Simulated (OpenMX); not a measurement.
**Te2Pd (Merenskyite) under changes of volume**

One of the cells (24.111 Å³/atom); the others are scaled copies at fixed shape and fractional positions:

```xyz
3
Lattice="4.0365 0.0000 0.0000 -2.0183 3.4957 0.0000 0.0000 0.0000 5.1262" Properties=species:S:1:pos:R:3 pbc="T T T"
Te    2.0183    1.1652    3.8446
Te    0.0000    2.3305    1.2815
Pd    0.0000    0.0000    0.0000
```

| Item | Value |
| --- | --- |
| Program | OpenMX 3.8.5 |
| Functional | LDA |
| Potentials or basis | OpenMX 2013 LDA set, Te7.0-s3p2d2f1, Pd7.0-s3p2d2, fixed grid of 48 × 48 × 70 points |
| k mesh | 9 × 9 × 5 |
| Occupations | fermi-dirac, width 0.05 eV |
| Spin | no spin polarisation |

```csv
volume (Å³/atom),energy over the lowest point (meV/atom),largest force (eV/Å)
22.664,?,?
23.147,44.42,1.522
23.629,22.70,1.269
24.111,8.65,1.037
24.593,1.28,0.824
25.075,0.00,0.629
25.558,4.18,0.450
```

Task: What does the run at 22.664 Å³/atom give?

Result: Energy over the lowest point 74.76 meV/atom; largest force 1.797 eV/Å.

Worked out: A Birch-Murnaghan fit of order 3 (a polynomial in V^(-2/3)) to the other rows has its minimum at 24.94 Å³/atom with B0 = V·E''(V) = 96 GPa and B' = 4.7 at fixed shape and positions, which overstates the stiffness. It gives 74.65 meV/atom at 22.664 Å³/atom, against the run's 74.76.

Energies are extrapolated to zero smearing.

Caveats: the basis has few d functions beyond the semicore shells, which can make volumes several per cent too large; the cell's inner coordinates are idealised or old, which leaves forces on the atoms; the basis of atomic orbitals isn't converged, which shifts pressures, moduli and gaps.

Time and hardware: 7 timed runs behind this (LDA single point; inputs of 3 atoms) took 3.3 to 4.4 min of wall time each (median 3.9 min), on one thread of Intel Xeon 6975P-C (Granite Rapids). Launch command: `openmx Te2Pd.dat -nt 1 > Te2Pd.std`. The hosts were shared with other jobs, which can slow a run.
